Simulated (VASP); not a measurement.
# BeH2O2 (Behoite) (P2_12_12_1) in VASP: single point with PBE

Aim: the single point of BeH2O2 (Behoite) with PBE.

All numbers are computed with VASP 6.6.1; they aren't measurements. Logs are shortened: lines on timing, memory, paths and dates and some standing lists are left out, and cuts for length are marked.

## (1) The undisturbed crystal

Symmetry: P2_12_12_1, No. 19, orthorhombic system. The conventional cell has a = 4.533 Å, b = 4.625 Å, c = 7.038 Å, α = 90.00°, β = 90.00°, γ = 90.00°. Be (site symmetry 1) is surrounded by 4 O at 1.62 to 1.65 Å. H (site symmetry 1) is surrounded by 1 O at 0.96 Å. H (site symmetry 1) has 1 O at 0.95 Å as nearest neighbours. O (site symmetry 1) has 1 H at 0.96 Å as nearest neighbours. O (site symmetry 1) is surrounded by 1 H at 0.95 Å.

## (2) Single point, PBE (ions relaxed at fixed cell)

Contents of INCAR:

```
SYSTEM = BeH2O2
PREC = Accurate
ENCUT = 520
EDIFF = 1E-6
ISMEAR = -1
SIGMA = 0.02
LREAL = Auto
LASPH = .TRUE.
NELM = 60
ALGO = Fast
ISIF = 2
LWAVE = .FALSE.
LCHARG = .TRUE.
GGA = PE
LELF = .TRUE.
LVHAR = .TRUE.
NBANDS = 48
```

Contents of KPOINTS:

```
regular mesh
0
G
  5 5 3
  0 0 0
```

Contents of POSCAR:

```
BeH2O2
1.0
    4.5328000000      0.0000000000      0.0000000000
    0.0000000000      4.6252000000      0.0000000000
    0.0000000000      0.0000000000      7.0379000000
Be H O
4 8 8
Direct
    0.0426485858      0.6922085436      0.6260101070
    0.4573514142      0.3077914564      0.1260101070
    0.5426485858      0.8077914564      0.3739898930
    0.9573514142      0.1922085436      0.8739898930
    0.2762225817      0.0900819656      0.5792523945
    0.2237774183      0.9099180344      0.0792523945
    0.7762225817      0.4099180344      0.4207476055
    0.7237774183      0.5900819656      0.9207476055
    0.3530099085      0.4106925733      0.7850376400
    0.1469900915      0.5893074267      0.2850376400
    0.8530099085      0.0893074267      0.2149623600
    0.6469900915      0.9106925733      0.7149623600
    0.1714628367      0.1141970467      0.0565101430
    0.3285371633      0.8858029533      0.5565101430
    0.6714628367      0.3858029533      0.9434898570
    0.8285371633      0.6141970467      0.4434898570
    0.1560680998      0.3937001996      0.7257792938
    0.3439319002      0.6062998004      0.2257792938
    0.6560680998      0.1062998004      0.2742207062
    0.8439319002      0.8937001996      0.7742207062
```

Potentials or basis: VASP PAW PBE potentials, release 64 (Be, H, O).

Command:

```console
$ cat potpaw_PBE.64/Be/POTCAR potpaw_PBE.64/H/POTCAR potpaw_PBE.64/O/POTCAR > POTCAR
$ mpirun -np 1 vasp_std > vasp.out
```

OUTCAR:

```text
SYSTEM = BeH2O2
   PREC = Accurate
   ENCUT = 520
   EDIFF = 1E-6
   ISMEAR = -1
   LREAL = Auto
   LASPH = .TRUE.
   NELM = 60
   ISIF = 2
   GGA = PE

 ion  position               nearest neighbor table
   1  0.043  0.692  0.626-  17 1.63  14 1.65  16 1.65  20 1.66
   2  0.457  0.308  0.126-  18 1.63  13 1.65  15 1.65  19 1.66
   3  0.543  0.808  0.374-  19 1.63  16 1.65  14 1.65  18 1.66
   4  0.957  0.192  0.874-  20 1.63  15 1.65  13 1.65  17 1.66
   5  0.276  0.090  0.579-  14 0.99
   6  0.224  0.910  0.079-  13 0.99
   7  0.776  0.410  0.421-  16 0.99
   8  0.724  0.590  0.921-  15 0.99
   9  0.353  0.411  0.785-  17 0.99
  10  0.147  0.589  0.285-  18 0.99
  11  0.853  0.089  0.215-  19 0.99
  12  0.647  0.911  0.715-  20 0.99
  13  0.171  0.114  0.057-   6 0.99   2 1.65   4 1.65
  14  0.329  0.886  0.557-   5 0.99   1 1.65   3 1.65
  15  0.671  0.386  0.943-   8 0.99   4 1.65   2 1.65
  16  0.829  0.614  0.443-   7 0.99   3 1.65   1 1.65
  17  0.156  0.394  0.726-   9 0.99   1 1.63   4 1.66
  18  0.344  0.606  0.226-  10 0.99   2 1.63   3 1.66
  19  0.656  0.106  0.274-  11 0.99   3 1.63   2 1.66
  20  0.844  0.894  0.774-  12 0.99   4 1.63   1 1.66

  LATTYP: Found a simple orthorhombic cell.
 ALAT       =     4.5328000000
 B/A-ratio  =     1.0203847511
 C/A-ratio  =     1.5526606071

  Lattice vectors:

 A1 = (   4.5328000000,   0.0000000000,   0.0000000000)
 A2 = (   0.0000000000,   4.6252000000,   0.0000000000)
 A3 = (   0.0000000000,   0.0000000000,   7.0379000000)

Analysis of symmetry for initial positions (statically):
=====================================================================
 Subroutine PRICEL returns:
 Original cell was already a primitive cell.

 Routine SETGRP: Setting up the symmetry group for a
 simple orthorhombic supercell.

 Subroutine GETGRP returns: Found  4 space group operations
 (whereof  1 operations were pure point group operations)
 out of a pool of  8 trial point group operations.

The static configuration has the point symmetry C_1 .
 The point group associated with its full space group is D_2 .

Analysis of symmetry for dynamics (positions and initial velocities):
=====================================================================
 Subroutine PRICEL returns:
 Original cell was already a primitive cell.

 Routine SETGRP: Setting up the symmetry group for a
 simple orthorhombic supercell.

 Subroutine GETGRP returns: Found  4 space group operations
 (whereof  1 operations were pure point group operations)
 out of a pool of  8 trial point group operations.

The dynamic configuration has the point symmetry C_1 .
 The point group associated with its full space group is D_2 .

 Subroutine INISYM returns: Found  4 space group operations
 (whereof  1 operations are pure point group operations),
 and found     1 'primitive' translations

----------------------------------------------------------------------------------------

                                     Primitive cell

  volume of cell :     147.5503

  direct lattice vectors                    reciprocal lattice vectors
     4.532800000  0.000000000  0.000000000     0.220614190  0.000000000  0.000000000
     0.000000000  4.625200000  0.000000000     0.000000000  0.216206867  0.000000000
     0.000000000  0.000000000  7.037900000     0.000000000  0.000000000  0.142087839

  length of vectors
     4.532800000  4.625200000  7.037900000     0.220614190  0.216206867  0.142087839

  position of ions in fractional coordinates (direct lattice)
     0.042648586  0.692208544  0.626010107
     0.457351414  0.307791456  0.126010107
     0.542648586  0.807791456  0.373989893
     0.957351414  0.192208544  0.873989893
     0.276222582  0.090081966  0.579252395
     0.223777418  0.909918034  0.079252395
[... 12 lines left out ...]
     0.656068100  0.106299800  0.274220706
     0.843931900  0.893700200  0.774220706

  ion indices of the primitive-cell ions
   primitive index   ion index
                 1           1
                 2           2
                 3           3
                 4           4
                 5           5
                 6           6
[... 12 lines left out ...]
                19          19
                20          20

----------------------------------------------------------------------------------------

 KPOINTS: regular mesh

Automatic generation of k-mesh.
 Grid dimensions read from file:
 generate k-points for:    5    5    3

 Generating k-lattice:

  Cartesian coordinates                     Fractional coordinates (reciprocal lattice)
     0.044122838  0.000000000  0.000000000     0.200000000  0.000000000  0.000000000
     0.000000000  0.043241373  0.000000000     0.000000000  0.200000000  0.000000000
     0.000000000  0.000000000  0.047362613     0.000000000  0.000000000  0.333333333

  Length of vectors
     0.044122838  0.043241373  0.047362613

  Shift w.r.t. Gamma in fractional coordinates (k-lattice)
     0.000000000  0.000000000  0.000000000

 Subroutine IBZKPT returns following result:
 ===========================================

 Found     18 irreducible k-points:

 Following reciprocal coordinates:
            Coordinates               Weight
  0.000000  0.000000  0.000000      1.000000
  0.200000  0.000000  0.000000      2.000000
  0.400000  0.000000  0.000000      2.000000
  0.000000  0.200000  0.000000      2.000000
  0.200000  0.200000  0.000000      4.000000
  0.400000  0.200000  0.000000      4.000000
[... 10 lines left out ...]
  0.200000  0.400000  0.333333      8.000000
  0.400000  0.400000  0.333333      8.000000
   k-points           NKPTS =     18   k-points in BZ     NKDIM =     18   number of bands    NBANDS=     48
   number of dos      NEDOS =    301   number of ions     NIONS =     20
   total plane-waves  NPLWV =  69984
   dimension x,y,z NGX =    36 NGY =   36 NGZ =   54
   dimension x,y,z NGXF=    72 NGYF=   72 NGZF=  108
   ions per type =               4   8   8
   NGX,Y,Z   is equivalent  to a cutoff of  13.20, 12.94, 12.76 a.u.
   NGXF,Y,Z  is equivalent  to a cutoff of  26.41, 25.88, 25.51 a.u.
 SYSTEM =  BeH2O2
   PREC   = accura    normal or accurate (medium, high low for compatibility)
   ISTART =      0    job   : 0-new  1-cont  2-samecut
   ICHARG =      2    charge: 1-file 2-atom 10-const
   ISPIN  =      1    spin polarized calculation?
   LNONCOLLINEAR =      F non collinear calculations
   LSORBIT =      F    spin-orbit coupling
   LASPH  =      T    aspherical Exc in radial PAW
   ENCUT  =  520.0 eV  38.22 Ry    6.18 a.u.   8.43  8.60 13.09*2*pi/ulx,y,z
   NELM   =     60;   NELMIN=  2; NELMDL= -5     # of ELM steps
   EDIFF  = 0.1E-05   stopping-criterion for ELM
   LREAL  =      T    real-space projection
   EDIFFG = 0.1E-04   stopping-criterion for IOM
   NSW    =      0    number of steps for IOM
   IBRION =     -1    ionic relax: 0-MD 1-quasi-New 2-CG
   NFREE  =      0    steps in history (QN), initial steepest desc. (CG)
   ISIF   =      2    stress and relaxation
   ISYM   =      2    0-nonsym 1-usesym 2-fastsym
   POTIM  = 0.5000    time-step for ionic-motion
   TEBEG  =    0.0;   TEEND  =   0.0 temperature during run
   PSTRESS=    0.0 pullay stress
   NELECT =      64.0000    total number of electrons
   NUPDOWN=      -1.0000    fix difference up-down
   EMIN   =  10.00;   EMAX   =-10.00  energy-range for DOS
   EFERMI =   0.00;   METHOD = LEGACY
   ISMEAR =    -1;   SIGMA  =   0.02  broadening in eV -4-tet -1-fermi 0-gaus
   EFERMI_NEDOS =   21; number of points for ismear=-14 and -15
   IALGO  =     68    algorithm
   IMIX   =      4    mixing-type and parameters
     AMIX     =   0.40;   BMIX     =  1.00
     AMIX_MAG =   1.60;   BMIX_MAG =  1.00
  volume/ion in A,a.u.               =       7.38        49.79
  Fermi-wavevector in a.u.,A,eV,Ry     =   1.239238  2.341820 20.894619  1.535711
  Thomas-Fermi vector in A             =   2.373730
   LORBIT       =      0    0 simple, 1 ext, 2 COOP (PROOUT), +10 PAW based schemes
   GGA     = PE    functional components
   LHFCALC =     F    Hartree Fock is set to
   AEXX    =    0.0000 exact exchange contribution
   IVDW    =     0    specifies the selected vdW correction
   LEPSILON=     F    determine dielectric tensor
   LRPA    =     F    only Hartree local field effects (RPA)
 non-spin polarized calculation
 RMM-DIIS sequential band-by-band and
  energy-cutoff  :      520.00
  volume of cell :      147.55
 maximum number of plane-waves:      3991
 NGX is ok and might be reduce to    36
   NGX = 17   NGY = 17   NGZ = 27

 number of electron      63.9999992 magnetization

 Free energy of the ion-electron system (eV)
  ---------------------------------------------------
  ext. energy  EPLUGINS =         0.00000000
  ---------------------------------------------------
  free energy    TOTEN  =      -116.32811656 eV

  energy without entropy =     -116.32811656  energy(sigma->0) =     -116.32811656

 E-fermi :   0.1292     XC(G=0):  -9.2332

 val. band max:       -0.3792814216   @ k =   0.0000   0.0000   0.0000
 cond. band min:       5.3475405320   @ k =   0.0000   0.0000   0.0000
 fundamental gap:      5.7268219535
 Fermi energy:         0.1292421275

 k-point     1 :       0.0000    0.0000    0.0000
  band No.  band energies     occupation
      1     -19.0082      2.00000
      2     -18.3209      2.00000
      3     -18.0739      2.00000
      4     -17.6919      2.00000
      5     -17.6468      2.00000
      6     -17.6311      2.00000
[... 36 lines left out ...]
     43      12.8560      0.00000
     44      13.0524      0.00000

 k-point     2 :       0.2000    0.0000    0.0000
  band No.  band energies     occupation
      1     -18.9078      2.00000
      2     -18.2648      2.00000
      3     -18.0260      2.00000
      4     -17.8681      2.00000
      5     -17.6792      2.00000
      6     -17.6227      2.00000
[... 744 lines left out ...]
 k-point    18 :       0.4000    0.4000    0.3333
  band No.  band energies     occupation
      1     -18.2987      2.00000
      2     -18.1744      2.00000
      3     -18.0494      2.00000
      4     -18.0125      2.00000
      5     -17.7215      2.00000
      6     -17.6385      2.00000
[... 36 lines left out ...]
     43      11.9242      0.00000
     44      12.1341      0.00000
 [bands above 44 left out]

------------------------ aborting loop because EDIFF is reached ----------------------------------------

  FORCE on cell =-STRESS in cart. coord.  units (eV):
  Direction    XX          YY          ZZ          XY          YZ          ZX
  --------------------------------------------------------------------------------------
  -------------------------------------------------------------------------------------
  Total        0.4571861      1.5458696      0.3334548      0.0000000      0.0000000      0.0000000
  in kB        4.9643614     16.7858479      3.6208237      0.0000000      0.0000000      0.0000000
  external PRESSURE =       8.4570110 kB  Pullay stress =       0.0000000 kB

 VOLUME and BASIS-vectors are now :
 -----------------------------------------------------------------------------
  energy-cutoff  :      520.00
  volume of cell :      147.55
      direct lattice vectors                 reciprocal lattice vectors
     4.532800000  0.000000000  0.000000000     0.220614190  0.000000000  0.000000000
     0.000000000  4.625200000  0.000000000     0.000000000  0.216206867  0.000000000
     0.000000000  0.000000000  7.037900000     0.000000000  0.000000000  0.142087839

 POSITION                                       TOTAL-FORCE (eV/Angst)
 -----------------------------------------------------------------------------------
      0.19332      3.20160      4.40580         0.002978     -0.011960     -0.003669
      2.07308      1.42360      0.88685        -0.002978      0.011960     -0.003669
      2.45972      3.73620      2.63210         0.002978      0.011960      0.003669
      4.33948      0.88900      6.15105        -0.002978     -0.011960      0.003669
      1.25206      0.41665      4.07672        -0.020805      0.089308      0.021383
      1.01434      4.20855      0.55777         0.020805     -0.089308      0.021383
[... 12 lines left out ...]
      2.97383      0.49166      1.92994        -0.057076      0.003063      0.031711
      3.82537      4.13354      5.44889         0.057076     -0.003063      0.031711
 -----------------------------------------------------------------------------------
    total drift:                               -0.000000      0.000000      0.000000

  FREE ENERGIE OF THE ION-ELECTRON SYSTEM (eV)
  ---------------------------------------------------
  free  energy   TOTEN  =      -116.3281165557 eV

  energy  without entropy=     -116.3281165557  energy(sigma->0) =     -116.32811656
```

Wall time 4.5 min (1 thread of Intel Xeon Platinum 8259CL at 2.50GHz (Skylake/Cascade Lake), shared host); peak memory 0.29 GiB.

What came out:

- Free energy: -116.3281 eV
- Pressure: 0.8 GPa
- Largest force: 0.100 eV/Å
- Band gap on the k mesh: 5.73 eV, direct

Forces in eV/Å, atoms in the order of the input:
```
Be   0.003 -0.012 -0.004
Be  -0.003  0.012 -0.004
Be   0.003  0.012  0.004
Be  -0.003 -0.012  0.004
H   -0.021  0.089  0.021
H    0.021 -0.089  0.021
H   -0.021 -0.089 -0.021
H    0.021  0.089 -0.021
H    0.092  0.001  0.038
H   -0.092 -0.001  0.038
H    0.092 -0.001 -0.038
H   -0.092  0.001 -0.038
O   -0.023  0.056 -0.013
O    0.023 -0.056 -0.013
O   -0.023 -0.056  0.013
O    0.023  0.056  0.013
O   -0.057 -0.003 -0.032
O    0.057  0.003 -0.032
O   -0.057  0.003  0.032
O    0.057 -0.003  0.032
```

Stress tensor (GPa, compression positive):
```
0.50 0.00 0.00
0.00 1.68 0.00
0.00 0.00 0.36
```

Caveat: an odd mesh through Γ misses points on the zone boundary, where band edges often lie.
